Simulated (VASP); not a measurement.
**SnS: equation of state with PBE**

The system is SnS.

```
CELL_PARAMETERS angstrom
0.00000 3.26514 3.26514
3.26514 0.00000 3.26514
3.26514 3.26514 0.00000
ATOMIC_POSITIONS crystal
Sn 0.00000 0.00000 0.00000
S 0.25000 0.25000 0.25000
```

Measurements of this composition are mostly on another form, of space group No. 62.

```json
{"Program": "VASP 6.6.1", "Task": "equation of state", "Functional": "PBE", "Potentials or basis": "VASP PAW PBE potentials, release 64 (Sn_d, S)", "Cutoff": "520 eV", "k mesh": "7 × 7 × 7", "Occupations": "fermi-dirac, width 0.05 eV", "Spin": "no spin polarisation", "Further INCAR settings": "ALGO = Normal; EDIFF = 1e-07; NBANDS = 17"}
```

```yaml
Equilibrium_volume: 34.75 Å³/atom
Bulk_modulus: 35 GPa
Pressure_derivative_of_the_bulk_modulus: 3.6
```

Energy against volume, from the lowest point:
```
volume (Å³/atom)  energy (meV/atom)
          32.722              14.16
          33.418               5.91
          34.114               1.29
          34.810               0.00
          35.506               1.73
          36.203               6.22
          36.899              13.23
```

All runs of the series together: 3.7 min on 1 thread of AMD EPYC 7R43 64-Core Processor (Zen 3), on a shared host.
